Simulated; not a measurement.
## Gd3LuAl16Ni4: frames of a relaxation, 1 Lu, 3 Gd on the 4 sites of Lu, cell and atoms relaxed

Level of theory: PBE, collinear spin, scalar-relativistic; plane waves to 420 eV (PAW set soft_2), k-mesh 4×4×4.

Positions in Å and forces in eV/Å; free energies count from the last frame, each frame in a plane-wave basis chosen at its own cell.

```
24
Lattice="-4.068 0.000 6.627 -4.068 0.000 -6.627 2.034 -7.716 0.000" Properties=species:S:1:pos:R:3:forces:R:3 pbc="T T T" step=1 dE=0.151eV
Al   -2.013   -0.015    0.011   -0.036    0.104   -0.049
Al   -6.160   -0.010    0.017    0.234    0.062   -0.091
Al   -2.075    0.007    3.284    0.164   -0.072    0.115
Al   -2.026   -0.031   -3.272    0.032    0.130   -0.101
Al   -2.057   -6.545    4.968    0.059   -0.060   -0.002
Al   -2.047   -6.581   -1.651    0.027    0.364   -0.004
Al   -4.072   -1.152   -4.997    0.002   -0.245    0.173
Al   -4.063   -1.164    1.661   -0.053    0.001    0.004
Al   -4.082   -4.787   -0.372    0.203   -0.061    0.129
Al   -0.031   -4.788   -0.361    0.345   -0.044   -0.171
Al   -2.029   -2.884    0.375    0.109   -0.040   -0.219
Al   -6.079   -2.869    0.338   -0.244   -0.190    0.029
Al   -2.041   -2.894    2.954    0.057    0.102    0.125
Al   -2.006   -2.873   -3.679   -0.085   -0.091    0.177
Al   -4.056   -4.804   -2.946    0.099    0.003   -0.169
Al   -4.060   -4.786    3.653    0.016   -0.048    0.348
Gd   -2.021   -5.845    1.654   -0.160   -0.369   -0.076
Gd   -2.006   -5.823   -4.972   -0.263   -0.463    0.050
Gd   -4.047   -1.849   -1.642   -0.120    0.304   -0.170
Lu   -4.054   -1.845    4.999   -0.072    0.124   -0.139
Ni   -4.071   -3.537   -4.978    0.178    0.584    0.109
Ni   -4.053   -3.513    1.666   -0.116    0.336   -0.272
Ni   -1.999   -4.202    4.933   -0.391   -0.129    0.343
Ni   -2.024   -4.194   -1.645    0.015   -0.302   -0.137
```

```
24
Lattice="-4.072 -0.003 6.603 -4.072 0.000 -6.603 2.033 -7.731 0.001" Properties=species:S:1:pos:R:3:forces:R:3 pbc="T T T" step=5 dE=0.000eV
Al   -2.017   -0.004   -0.015    0.002   -0.002    0.000
Al   -6.123   -0.004   -0.017   -0.002   -0.001    0.003
Al   -2.050   -0.004    3.318   -0.005    0.001   -0.002
Al   -2.017   -0.003   -3.286    0.003   -0.003   -0.003
Al   -2.038   -6.568    4.953    0.002   -0.006    0.001
Al   -2.030   -6.549   -1.651    0.003    0.000    0.003
Al   -4.071   -1.167   -4.953   -0.002    0.004   -0.004
Al   -4.072   -1.168    1.651   -0.003    0.004    0.005
Al   -4.075   -4.799   -0.351    0.000   -0.005   -0.012
Al    0.005   -4.792   -0.345    0.000   -0.003   -0.011
Al   -2.021   -2.907    0.343    0.005    0.007    0.006
Al   -6.123   -2.911    0.344   -0.001   -0.001    0.009
Al   -2.050   -2.910    2.960   -0.002    0.001   -0.011
Al   -2.021   -2.906   -3.643    0.005    0.004   -0.008
Al   -4.074   -4.799   -2.949    0.000   -0.005    0.013
Al   -4.068   -4.793    3.648    0.000   -0.006    0.013
Gd   -2.036   -5.916    1.637    0.001    0.011    0.000
Gd   -2.036   -5.915   -4.936    0.002    0.014   -0.003
Gd   -4.071   -1.802   -1.650    0.007   -0.014    0.001
Lu   -4.068   -1.816    4.953   -0.013    0.000    0.000
Ni   -4.072   -3.479   -4.939   -0.003   -0.011    0.001
Ni   -4.072   -3.480    1.640   -0.005   -0.011   -0.002
Ni   -2.043   -4.241    4.953    0.002    0.014    0.001
Ni   -2.026   -4.232   -1.650    0.002    0.009   -0.001
```

Caveats: Gd without a U keeps its half-filled shell, but its 4f levels lie too near the Fermi level; open f or d shells may hold a state above the lowest.

Timing: the PBE cell relaxation behind this (24 atoms in its input) needed 6.4 min on 8 threads of Intel Xeon Platinum 8488C (Sapphire Rapids), with a peak memory of 4.3 GiB. The command was `dft run input.yaml --threads 8 --pin off --max-ram 14336MiB --backend cpu --events-out ev --progress --plain --runs-dir out`. The host was shared, and the program was a development build.
